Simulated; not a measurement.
TaP:

```
CELL_PARAMETERS angstrom
-1.66250 1.66250 5.70070
1.66250 -1.66250 5.70070
1.66250 1.66250 -5.70070
ATOMIC_POSITIONS crystal
Ta 0.74958 0.74958 0.00000
Ta 0.49958 0.99958 0.50000
P 0.16642 0.16642 0.00000
P 0.91642 0.41642 0.50000
```

The cell is a database's computed one.

```yaml
Program: an electronic-structure code
Task: relaxation of cell and atoms
Functional: RPBE
Potentials_or_basis: built-in PAW
Cutoff: "420 eV (not typed: the program's choice for these potentials)"
k_mesh: 11 × 11 × 11
Occupations: fermi-dirac, width 0.05 eV
Spin: no spin polarisation
```

At the start: volume 15.76 Å³/atom.

Q: How do energy, volume and symmetry change on relaxing?

A: It ends after 5 steps and the volume is 16.11 Å³/atom (+2.2 %); space group I4_1md (No. 109, to 0.05 Å).

The path:
| step | energy change (eV) | largest force (eV/Å) | volume (Å³) |
| --- | --- | --- | --- |
| 1 | 0.0000 | 0.0116 | 63.02 |
| 2 | -0.0111 | 0.0049 | 65.38 |
| 3 | -0.0197 | 0.0072 | 64.46 |
| 4 | -0.0198 | 0.0003 | 64.44 |
| 5 | -0.0203 | 0.0003 | 64.44 |

Final structure:
```
Ta P
1.0
    -1.67550    1.67550    5.73822
     1.67550   -1.67550    5.73822
     1.67550    1.67550   -5.73822
Ta P
2 2
Direct
  0.74955 0.74955 0.00000
  0.49955 0.99955 0.50000
  0.16645 0.16645 0.00000
  0.91645 0.41645 0.50000
```

Caveat: the plane-wave basis is chosen anew once the cell has moved, so the energies of steps on either side of that aren't comparable; the PAW data sets come from PBE, with cores solved anew for the run's functional, which leaves a small shift of forces and pressure.

Cost: the RPBE cell relaxation behind this (4 atoms in its input) took 32 s of wall time on 2 threads of Intel Xeon Platinum 8175M (Skylake/Cascade Lake), with a peak memory of 0.53 GiB. The command was `dft run input.yaml --threads 2 --pin off --max-ram 5632MiB --backend cpu --events-out ev --progress --plain --runs-dir out`. The host was shared, and the program was a development build.
